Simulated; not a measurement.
## LiVO₂: which magnetic state is lowest?

Level of theory: DFT r2SCAN, scalar-relativistic, plane waves, PAW.

```cif
data_structure
_symmetry_space_group_name_H-M 'P 1'
_symmetry_Int_Tables_number 1
_cell_length_a 3.0295
_cell_length_b 3.0295
_cell_length_c 3.9180
_cell_angle_alpha 90.000
_cell_angle_beta 90.000
_cell_angle_gamma 90.000
_cell_volume 35.96
loop_
_atom_site_label
_atom_site_type_symbol
_atom_site_fract_x
_atom_site_fract_y
_atom_site_fract_z
_atom_site_occupancy
Li1 Li 0.00000 0.00000 0.00000 1
V1 V 0.50000 0.50000 0.50000 1
O1 O 0.00000 0.00000 0.50000 1
O2 O 0.50000 0.50000 0.00000 1
```

| Quantity | Value |
| --- | --- |
| plane-wave cutoff | 500 eV |
| Γ-centred k-mesh | 14×14×12 |
| occupation rule | Gaussian smearing, 0.1 eV |
| list of starting moments (μB, in atom order) | 0 2 0 0 |
| check for lower electronic states after the SCF | off |

All runs keep this geometry, which isn't relaxed for the lowest state (largest force there 0.000 eV/Å, pressure -9.7 GPa) and needn't be a stable compound; relaxing each order would shift the differences by some 50 meV/atom, going by the pressures and a bulk modulus of about 150 GPa. No Hubbard U is used, and semilocal functionals often make open-shell oxides metallic. r2SCAN tends to overstate moments in metals, so a weak moment here may be absent in the real material. Site moments are spin moments in atom-centred spheres that scale with the neighbour distance. The states are those that the runs reached from these starts; a lower one can exist. No antiferromagnetic start is among these.

Q: Starts tried: no spin; ferromagnetic. Which state comes out lowest, and what are the moments?

A: The lowest state is ferromagnetic, reached from the start “ferromagnetic”, with site moments (μB) V +1.56, O -0.09.

```csv
start,ends,energy above lowest (meV/atom),site moments (μB),gap on mesh (eV),P (GPa)
no spin,non-magnetic,167,none over 0.05,metal,-18.6
ferromagnetic,ferromagnetic,0.00,"V +1.56, O -0.09",metal,-9.7
```

Cost: 2 runs of about 1.3 core-minutes in all, on Arm Neoverse V2 (shared hosts).